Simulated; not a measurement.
# CdO (Monteponite) (Fm-3m): further runs, part 2 of 2

Earlier steps stand in the parts before.

## (3) Single point, HSE03, 12.19 Å³/atom (volume scaled by 0.94)

Input file input.yaml:

```yaml
crystal:
  lattice:
    - [0.0, 2.3015375624, 2.3015375624]
    - [2.3015375624, 0.0, 2.3015375624]
    - [2.3015375624, 2.3015375624, 0.0]
  atoms:
    - { symbol: Cd, position: [0.0, 0.0, 0.0] }
    - { symbol: O, position: [0.5, 0.5, 0.5] }
hamiltonian:
  xc: { exchange: pbe, correlation: pbe, exx: { coeff: 0.25, omega: 0.3 } }
  pseudopotentials: { kind: paw }
kpoints:
  mp_grid: { grid: [5, 5, 5] }
scf:
  occupations: { method: fermi_dirac, width: 0.05 }
output:
  forces: true
  stress: true
  eigenvalues: true
```

Potentials or basis: built-in PAW.

The run is started by

```
> dft run input.yaml --threads 2 --pin off --max-ram 5632MiB --backend cpu --events-out ev --progress --plain --runs-dir out
```

Output:

```text
Warning: output.stress: scf.convergence.dr2_threshold = 1e-7 eV (the SCF's general default) is looser than the 2e-10 eV advised for a printed stress (1e-10 eV for each atom of the cell: 2). What an SCF threshold leaves in a stress goes as its square root, and in the free energy as the threshold itself, and one threshold admits the most on a small cell: of the crystals measured, under no hybrid functional and no lock of the moments, on runs that ended without the residual-converged pass, on stresses that held no estimate of that error, the worst erred by over 100 MPa in a component at 1e-7 eV an atom and by under 5 at 1e-10. Set scf.convergence.dr2_threshold to 2e-10 eV or tighter. The threshold is an SCF's pass mark: one that does not reach it within its budget of iterations ends unconverged, or closes short of it on a stop that the run arms, and scf.convergence.dr2_threshold's page says what that costs each kind of run
Warning: output.stress: scf.exx.energy_threshold = 1e-6 eV is looser than the 2e-8 eV advised for a stress under a hybrid functional (1e-8 eV for each atom of the cell: 2). Every SCF of the exchange loop can meet its threshold on dr2 while the loop round them stops early: no threshold on dr2 bounds what that leaves in the stress. Set scf.exx.energy_threshold to 2e-8 eV or tighter. The threshold is the loop's pass mark: a loop that does not reach it within its budget of cycles ends unconverged, and scf.exx.energy_threshold's page has the law
Warning: RAYON_NUM_THREADS=2 ignored (pool sized by the plan → 2); use --threads N
Engine: dft, x86_64-unknown-linux-gnu
Pseudopotentials: kind: paw
[... 91 lines left out ...]
       -0.000000      -0.000000      11.499152
  P = ⅓ Tr σ = 11.4992 GPa (114.992 kbar)
--- Band table (eV; the first three rows and the last of 10) ---
  k-point 0: bands = ["-92.0020", "-51.7665", "-51.7665", "-51.7665", "-6.3217", "5.4596", "5.4596", "5.4596", "5.7501", "5.7501", "11.4120", "11.4120", "11.4120", "13.9516", "28.9584", "32.0621", "32.0621"]
  k-point 1: bands = ["-92.0013", "-51.7753", "-51.7678", "-51.7678", "-6.0171", "5.2300", "5.2824", "5.2824", "5.7168", "5.7168", "9.6810", "12.0183", "12.0183", "16.3438", "26.0630", "29.8444", "29.8444"]
  k-point 2: bands = ["-92.0003", "-51.7897", "-51.7699", "-51.7699", "-5.4708", "4.5125", "4.7535", "4.7535", "6.0354", "6.0354", "8.8508", "12.9208", "12.9208", "18.5381", "22.9508", "27.1942", "27.1942"]
  k-point 9: bands = ["-91.9997", "-51.7858", "-51.7802", "-51.7747", "-5.4649", "5.0875", "5.1663", "5.3030", "6.1514", "6.2936", "9.3204", "10.0830", "11.5922", "20.8476", "22.9886", "24.0727", "27.0144"]
```

Run time: 6.6 s. Hardware: 2 threads of AMD EPYC 7B13 (Zen 3), shared host; peak memory 0.69 GiB.

What came out:

| Item | Value |
| --- | --- |
| Free energy | -8824.7558 eV |
| Pressure | 11.5 GPa |
| Band gap on the k mesh | 1.03 eV, indirect (least direct gap 2.54 eV) |

Caveat: the k mesh is coarse (spacing up to 0.47 Å⁻¹), so the values aren't converged, least of all with exact exchange; odd divisions of the mesh miss points on the zone boundary, where band edges often lie, so the gap on the mesh can be too wide; the pressure holds a Pulay correction of +0.6 GPa for the finite cutoff; the PAW data sets come from PBE, with cores solved anew for the run's functional, which leaves a small shift of forces and pressure; the thresholds are loose for stress.

## (4) Single point, HSE03, 12.45 Å³/atom (volume scaled by 0.96)

input.yaml: that of step 3 with these lines changed.

```diff
@@ -2,5 +2,5 @@
   lattice:
-    - [0.0, 2.3015375624, 2.3015375624]
-    - [2.3015375624, 0.0, 2.3015375624]
-    - [2.3015375624, 2.3015375624, 0.0]
+    - [0.0, 2.3177461075, 2.3177461075]
+    - [2.3177461075, 0.0, 2.3177461075]
+    - [2.3177461075, 2.3177461075, 0.0]
   atoms:
```

The run is started by

```
> dft run input.yaml --threads 2 --pin off --max-ram 5632MiB --backend cpu --events-out ev --progress --plain --runs-dir out
```

It took 7.2 s on 2 threads of AMD EPYC 7B13 (Zen 3), shared host; peak memory 0.69 GiB.

It converged, with:

```yaml
Free_energy: -8824.7871 eV
Pressure: 7.6 GPa
Band_gap_on_the_k_mesh: 0.97 eV, indirect (least direct gap 2.39 eV)
```

Caveat: the k mesh is coarse (spacing up to 0.47 Å⁻¹), so the values aren't converged, least of all with exact exchange; odd divisions of the mesh miss points on the zone boundary, where band edges often lie, so the gap on the mesh can be too wide; the pressure holds a Pulay correction of +0.5 GPa for the finite cutoff; the PAW data sets come from PBE, with cores solved anew for the run's functional, which leaves a small shift of forces and pressure; the thresholds are loose for stress.

## (5) Single point, HSE03, 12.71 Å³/atom (volume scaled by 0.98)

input.yaml: that of step 4 with these lines changed.

```diff
@@ -2,5 +2,5 @@
   lattice:
-    - [0.0, 2.3177461075, 2.3177461075]
-    - [2.3177461075, 0.0, 2.3177461075]
-    - [2.3177461075, 2.3177461075, 0.0]
+    - [0.0, 2.3337310685, 2.3337310685]
+    - [2.3337310685, 0.0, 2.3337310685]
+    - [2.3337310685, 2.3337310685, 0.0]
   atoms:
@@ -19 +19,5 @@
   eigenvalues: true
+  write_density: true
+  write_potential: true
+  elf: true
+  volumetric_format: npy
```

The run is started by

```
> dft run input.yaml --threads 2 --pin off --max-ram 5632MiB --backend cpu --events-out ev --progress --plain --runs-dir out
```

Wall time 6.9 s (2 threads of AMD EPYC 7B13 (Zen 3), shared host); peak memory 0.67 GiB.

Results (log left out):

| Item | Value |
| --- | --- |
| Free energy | -8824.8053 eV |
| Pressure | 4.0 GPa |
| Band gap on the k mesh | 0.91 eV, indirect (least direct gap 2.24 eV) |

Caveat: the k mesh is coarse (spacing up to 0.47 Å⁻¹), so the values aren't converged, least of all with exact exchange; odd divisions of the mesh miss points on the zone boundary, where band edges often lie, so the gap on the mesh can be too wide; the pressure holds a Pulay correction of +0.6 GPa for the finite cutoff; the PAW data sets come from PBE, with cores solved anew for the run's functional, which leaves a small shift of forces and pressure; the thresholds are loose for stress.

## (6) Single point, HSE03, 12.97 Å³/atom

input.yaml: that of step 5 with these lines changed.

```diff
@@ -2,5 +2,5 @@
   lattice:
-    - [0.0, 2.3337310685, 2.3337310685]
-    - [2.3337310685, 0.0, 2.3337310685]
-    - [2.3337310685, 2.3337310685, 0.0]
+    - [0.0, 2.3495, 2.3495]
+    - [2.3495, 0.0, 2.3495]
+    - [2.3495, 2.3495, 0.0]
   atoms:
```

Potentials or basis: built-in PAW.

The run is started by

```
> dft run input.yaml --threads 2 --pin off --max-ram 5632MiB --backend cpu --events-out ev --progress --plain --runs-dir out
```

It took 6.7 s on 2 threads of AMD EPYC 7B13 (Zen 3), shared host; peak memory 0.69 GiB.

The run converged. Its results:

* Free energy: -8824.8133 eV
* Pressure: 0.9 GPa
* Band gap on the k mesh: 0.85 eV, indirect (least direct gap 2.10 eV)

Caveat: the k mesh is coarse (spacing up to 0.46 Å⁻¹), so the values aren't converged, least of all with exact exchange; odd divisions of the mesh miss points on the zone boundary, where band edges often lie, so the gap on the mesh can be too wide; the pressure holds a Pulay correction of +0.5 GPa for the finite cutoff; the PAW data sets come from PBE, with cores solved anew for the run's functional, which leaves a small shift of forces and pressure; the thresholds are loose for stress.

## (7) Single point, HSE03, 13.23 Å³/atom (volume scaled by 1.02)

input.yaml: that of step 6 with these lines changed.

```diff
@@ -2,5 +2,5 @@
   lattice:
-    - [0.0, 2.3495, 2.3495]
-    - [2.3495, 0.0, 2.3495]
-    - [2.3495, 2.3495, 0.0]
+    - [0.0, 2.3650600561, 2.3650600561]
+    - [2.3650600561, 0.0, 2.3650600561]
+    - [2.3650600561, 2.3650600561, 0.0]
   atoms:
@@ -19,5 +19 @@
   eigenvalues: true
-  write_density: true
-  write_potential: true
-  elf: true
-  volumetric_format: npy
```

The run is started by

```
> dft run input.yaml --threads 2 --pin off --max-ram 5632MiB --backend cpu --events-out ev --progress --plain --runs-dir out
```

It took 7 s on 2 threads of AMD EPYC 7B13 (Zen 3), shared host; peak memory 0.69 GiB.

Results (log left out):

```yaml
Free_energy: -8824.8117 eV
Pressure: -1.9 GPa
Band_gap_on_the_k_mesh: 0.79 eV, indirect (least direct gap 1.97 eV)
```

Caveat: the k mesh is coarse (spacing up to 0.46 Å⁻¹), so the values aren't converged, least of all with exact exchange; odd divisions of the mesh miss points on the zone boundary, where band edges often lie, so the gap on the mesh can be too wide; the pressure holds a Pulay correction of +0.5 GPa for the finite cutoff; the PAW data sets come from PBE, with cores solved anew for the run's functional, which leaves a small shift of forces and pressure; the thresholds are loose for stress.

## (8) Single point, HSE03, 13.49 Å³/atom (volume scaled by 1.04)

input.yaml: that of step 7 with these lines changed.

```diff
@@ -2,5 +2,5 @@
   lattice:
-    - [0.0, 2.3650600561, 2.3650600561]
-    - [2.3650600561, 0.0, 2.3650600561]
-    - [2.3650600561, 2.3650600561, 0.0]
+    - [0.0, 2.3804180193, 2.3804180193]
+    - [2.3804180193, 0.0, 2.3804180193]
+    - [2.3804180193, 2.3804180193, 0.0]
   atoms:
```

The run is started by

```
> dft run input.yaml --threads 2 --pin off --max-ram 5632MiB --backend cpu --events-out ev --progress --plain --runs-dir out
```

Run time: 6.6 s. Hardware: 2 threads of AMD EPYC 7B13 (Zen 3), shared host; peak memory 0.69 GiB.

It converged, with:

```yaml
Free_energy: -8824.8015 eV
Pressure: -4.4 GPa
Band_gap_on_the_k_mesh: 0.73 eV, indirect (least direct gap 1.85 eV)
```

Caveat: the k mesh is coarse (spacing up to 0.46 Å⁻¹), so the values aren't converged, least of all with exact exchange; odd divisions of the mesh miss points on the zone boundary, where band edges often lie, so the gap on the mesh can be too wide; the pressure holds a Pulay correction of +0.5 GPa for the finite cutoff; the PAW data sets come from PBE, with cores solved anew for the run's functional, which leaves a small shift of forces and pressure; the thresholds are loose for stress.

## (9) Single point, HSE03, 13.75 Å³/atom (volume scaled by 1.06)

input.yaml: that of step 8 with these lines changed.

```diff
@@ -2,5 +2,5 @@
   lattice:
-    - [0.0, 2.3804180193, 2.3804180193]
-    - [2.3804180193, 0.0, 2.3804180193]
-    - [2.3804180193, 2.3804180193, 0.0]
+    - [0.0, 2.3955803263, 2.3955803263]
+    - [2.3955803263, 0.0, 2.3955803263]
+    - [2.3955803263, 2.3955803263, 0.0]
   atoms:
@@ -19 +19,5 @@
   eigenvalues: true
+  write_density: true
+  write_potential: true
+  elf: true
+  volumetric_format: npy
```

Potentials or basis: built-in PAW.

The run is started by

```
> dft run input.yaml --threads 2 --pin off --max-ram 5632MiB --backend cpu --events-out ev --progress --plain --runs-dir out
```

It took 6.8 s on 2 threads of AMD EPYC 7B13 (Zen 3), shared host; peak memory 0.71 GiB.

The run converged. Its results:

- Free energy: -8824.7832 eV
- Pressure: -6.6 GPa
- Band gap on the k mesh: 0.67 eV, indirect (least direct gap 1.73 eV)

Caveat: the k mesh is coarse (spacing up to 0.45 Å⁻¹), so the values aren't converged, least of all with exact exchange; odd divisions of the mesh miss points on the zone boundary, where band edges often lie, so the gap on the mesh can be too wide; the pressure holds a Pulay correction of +0.5 GPa for the finite cutoff; the PAW data sets come from PBE, with cores solved anew for the run's functional, which leaves a small shift of forces and pressure; the thresholds are loose for stress.

## (10) Equation of state, HSE03

This step only gathers the single runs of the series.

Results:

- Equilibrium volume: 13.05 Å³/atom
- Bulk modulus: 145 GPa
- Pressure derivative of the bulk modulus: 4.8 (rough: it moves with the points fitted)

Energy against volume, from the lowest point:
```csv
volume (Å³/atom),energy (meV/atom)
12.191,28.77
12.451,13.13
12.710,4.00
12.970,0.00
13.229,0.82
13.488,5.92
13.748,15.06
```

Caveat: the k mesh is coarse (spacing up to 0.46 Å⁻¹), so the values aren't converged, least of all with exact exchange; the PAW data sets were made with another functional, which shifts forces and pressure a little.
